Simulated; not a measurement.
**NbRu: the effect of functional**

The system is NbRu.

```xyz
2
Lattice="2.3289 -1.6371 0.0000 2.3289 1.6371 0.0000 -0.0145 0.0000 4.2371" Properties=species:S:1:pos:R:3 pbc="T T T"
Ru    2.3217    0.0000    2.1185
Nb    0.0000    0.0000    0.0000
```

The cell comes from a database or a generator and needn't be the stable form of this composition.

Alike in all runs:

```yaml
Program: an electronic-structure code
Task: band structure
Potentials_or_basis: all-electron LAPW, scalar-relativistic
Cutoff: 263 eV (chosen from the basis error)
Basis_error_allowed: 0.001 eV/atom
k_mesh: 10 × 10 × 6
Occupations: fermi-dirac, width 0.05 eV
Spin: no spin polarisation
```

```csv
functional,pressure (GPa)
PBEsol,?
LDA,-14.7
r2SCAN,-6.0
```

What does the run with functional PBEsol give?

Pressure -10.2 GPa.

Timing: 3 timed runs behind this (inputs of 2 atoms) took 67 to 80 s of wall time each, on one thread of Arm Neoverse V1. The hosts were shared, and the program was a development build.
